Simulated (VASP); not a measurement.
Set up this calculation in VASP 6.6.1, as the native input.

```
Task                   : band structure
Functional             : BLYP
Potentials or basis    : VASP PAW PBE potentials, release 64 (O, Li_sv)
Cutoff                 : 520 eV
k mesh                 : 10 × 10 × 12
Occupations            : fermi-dirac, width 0.05 eV
Spin                   : no spin polarisation
Further INCAR settings : ALGO = Fast; EDIFF = 1e-07; NBANDS = 12
```

Crystal: LiO.

```
O Li
1.0
     2.67161    0.00000    0.00000
     0.00000    2.67161    0.00000
     0.00000    0.00000    2.13188
O Li
1 1
Direct
  0.50000 0.50000 0.50000
  0.00000 0.00000 0.00000
```

The cell comes from a database or a generator and needn't be the stable form of this composition.

The input as run:

POSCAR

```
LiO
1.0
    2.6716060000      0.0000000000      0.0000000000
    0.0000000000      2.6716060000      0.0000000000
    0.0000000000      0.0000000000      2.1318820000
O Li
1 1
Direct
    0.5000000000      0.5000000000      0.5000000000
    0.0000000000      0.0000000000      0.0000000000
```

INCAR.step1

```
AGGAC    = 1.0          
AGGAX    = 1.0          
ALDAC    = 0.0          
ALDAX    = 1.0          
ALGO     = Fast           # electronic algorithm
EDIFF    = 1E-7           # SCF threshold, eV
ENCUT    = 520            # plane-wave cutoff, eV
GGA      = B5             # functional
ISIF     = 2              # what is computed and relaxed
ISMEAR   = -1             # smearing method
LASPH    = T              # aspherical terms in the spheres
LCHARG   = T              # write CHGCAR
LREAL    = F              # projectors in reciprocal space
LWAVE    = F              # write WAVECAR
NBANDS   = 12             # bands
NELM     = 80             # most SCF steps
PREC     = Accurate       # precision mode
SIGMA    = 0.05           # smearing width, eV
```

KPOINTS.step1

```
k-points
0
Gamma
  10 10 12
```

INCAR.step2

```
AGGAC    = 1.0          
AGGAX    = 1.0          
ALDAC    = 0.0          
ALDAX    = 1.0          
ALGO     = Fast           # electronic algorithm
EDIFF    = 1E-7           # SCF threshold, eV
ENCUT    = 520            # plane-wave cutoff, eV
GGA      = B5             # functional
ICHARG   = 11             # starting density
ISIF     = 2              # what is computed and relaxed
ISMEAR   = 0              # smearing method
LASPH    = T              # aspherical terms in the spheres
LCHARG   = F              # write CHGCAR
LREAL    = F              # projectors in reciprocal space
LWAVE    = F              # write WAVECAR
NBANDS   = 12             # bands
NELM     = 80             # most SCF steps
PREC     = Accurate       # precision mode
SIGMA    = 0.05           # smearing width, eV
```

KPOINTS.step2

```
path GXMGZRAZ,XR,MA
15
line-mode
reciprocal
 0.0000000000  0.0000000000  0.0000000000  G
 0.0000000000  0.5000000000  0.0000000000  X

 0.0000000000  0.5000000000  0.0000000000  X
 0.5000000000  0.5000000000  0.0000000000  M

 0.5000000000  0.5000000000  0.0000000000  M
 0.0000000000  0.0000000000  0.0000000000  G

 0.0000000000  0.0000000000  0.0000000000  G
 0.0000000000  0.0000000000  0.5000000000  Z

 0.0000000000  0.0000000000  0.5000000000  Z
 0.0000000000  0.5000000000  0.5000000000  R

 0.0000000000  0.5000000000  0.5000000000  R
 0.5000000000  0.5000000000  0.5000000000  A

 0.5000000000  0.5000000000  0.5000000000  A
 0.0000000000  0.0000000000  0.5000000000  Z

 0.0000000000  0.5000000000  0.0000000000  X
 0.0000000000  0.5000000000  0.5000000000  R

 0.5000000000  0.5000000000  0.0000000000  M
 0.5000000000  0.5000000000  0.5000000000  A
```

Potentials or basis: VASP PAW PBE potentials, release 64 (O, Li_sv).

Command:

```bash
$ cat potpaw_PBE.64/O/POTCAR potpaw_PBE.64/Li_sv/POTCAR > POTCAR
$ cp INCAR.step1 INCAR
$ cp KPOINTS.step1 KPOINTS
$ mpirun -np 1 vasp_std > vasp.out
$ cp INCAR.step2 INCAR
$ cp KPOINTS.step2 KPOINTS
$ mpirun -np 1 vasp_std > vasp.out
```

It gave:

| Item | Value |
| --- | --- |
| Band gap along the path | none (metal or under the smearing width) |

Caveat: the log is that of the step along the path at fixed density, whose energy, stress, charges and moments have no meaning; an odd number of electrons without spin polarisation forces a metal; a magnetic or distorted state may lie lower.

Run time: 18 s on 1 thread of Intel(R) Xeon(R) 6975P-C (Granite Rapids) (shared host), peak memory 0.13 GiB.
